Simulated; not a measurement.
**Biaxial strain in AlAs (F-43m)**

```yaml
crystal:
  lattice:
    - [2.83895, 2.83895, 0.00000]
    - [-2.83895, 2.83895, 0.00000]
    - [0.00000, 2.83895, 2.83895]
  atoms:
    - { symbol: Al, position: [0.00000, 0.00000, 0.00000] }
    - { symbol: As, position: [0.75000, 0.25000, 0.50000] }
```

This cell was relaxed by PAW under r²SCAN. A film on a (001) substrate is mimicked by stretching x and y by ε∥; the length along z and the atoms then relax by PAW (default files of the program, cutoff 500 eV, stress met within about 0.05 GPa). Stress and levels come from r²SCAN, PAW on the program's default frozen-core files (fitted under PBE), scalar-relativistic; k mesh 8×8×8, fixed occupations, cutoff 500 eV. Conduction levels are in eV over the valence top, at fixed fractional wave vectors.

```tsv
ε∥ (%)	ε⊥ (%)	σ∥ (GPa, tension positive)	X ⊥ z	X ∥ z	L (oblique)	Γ	2nd valence level at Γ	3rd
-2.0	1.827	-2.58	1.645	1.852	2.602	2.738	0.000	-0.211
-1.0	?	?	?	?	?	?	?	?
-0.5	0.463	-0.61	1.773	1.824	2.625	2.660	0.000	-0.050
0.0	0.000	0.00	1.815	1.815	2.621	2.631	0.000	0.000
0.5	-0.466	0.59	1.807	1.757	2.565	2.553	-0.048	-0.048
1.0	-0.935	1.17	1.800	1.702	2.505	2.475	-0.095	-0.095
2.0	-1.940	2.24	1.788	1.593	2.379	2.324	-0.187	-0.187
```

The last two columns are counted from the highest valence level at Γ.

Q: How does the film contract along z, and how stiff is it in the plane?

A: Quadratic fits through the 6 rows shown have slopes dε⊥/dε∥ = -0.939 and dσ∥/dε∥ = 120.6 GPa at zero strain. Elasticity asks −2C12/C11 = -0.950 and C11 + C12 − 2C12²/C11 = 119.6 GPa, from PAW constants C11 = 116.8, C12 = 55.5 GPa. At the level of the σ∥ column the films keep up to 0.04 GPa along z against the unstrained cell; this and the cubic term, which a quadratic fit over ±2 % leaves out, limit the agreement.

Q: Which shear deformation potential b does the valence splitting give?

A: Without spin-orbit coupling the single level moves against the pair by 3b(ε⊥ − ε∥): -0.0502 eV at ε⊥ − ε∥ = 0.00963 and 0.0485 eV at -0.00966, so b = -1.71 eV.

Q: And the uniaxial potential of the lowest valleys?

A: The valley along z moves against those in the plane by Ξu(ε⊥ − ε∥): from 0.0505 to -0.0495 eV between the two smallest strains, so Ξu = 5.19 eV.

Q: Fill the row at ε∥ = -1.0 %.

A: The fits give ε⊥ = 0.930 % and σ∥ = -1.25 GPa. Computed: ε⊥ (%) = 0.922, σ∥ (GPa, tension positive) = -1.25, X ⊥ z = 1.731, X ∥ z = 1.833, L (oblique) = 2.623, Γ = 2.687, 2nd valence level at Γ = 0.000, 3rd = -0.102. The levels have a kink at zero strain, where another valence state takes the top, so one parabola doesn't fit them.

Q: What is the slope of the gap under small compression and under small tension?

A: dE_g/dε∥ is 83 meV per % on the compressed side and -115 on the stretched side, so the gap falls either way. The lowest conduction level lies at X ⊥ z under the strongest compression and at X ∥ z under the strongest tension.

Known limits: frozen-core PAW files fitted under PBE, their cores solved anew for the functional of the run; no spin-orbit coupling on heavy atoms; semilocal gaps are low, and the spacing of valleys can be off by tenths of an eV; levels are read at fixed fractional k, so an edge that moves off these points is missed; with spin-orbit coupling the valence top splits by 2|b| and not 3|b| times the shear while that is small against the spin-orbit gap, so the gap's slopes differ from these.

Time and hardware: 15 timed runs behind this (inputs of 2 atoms) needed 3.5 to 50 s of wall time each (median 15 s), on one thread of Intel Xeon at 2.3 GHz. Of these: r2SCAN relaxation (7 runs), 12 to 41 s each; r2SCAN elastic-constant run, 50 s. Launch command: `dft run input.yaml --threads 1 --pin off --max-ram 3072MiB --backend cpu --events-out ev --progress --plain --runs-dir out`. This isn't a like-for-like benchmark. The hosts were shared, so the times are rough. The program was a development build.
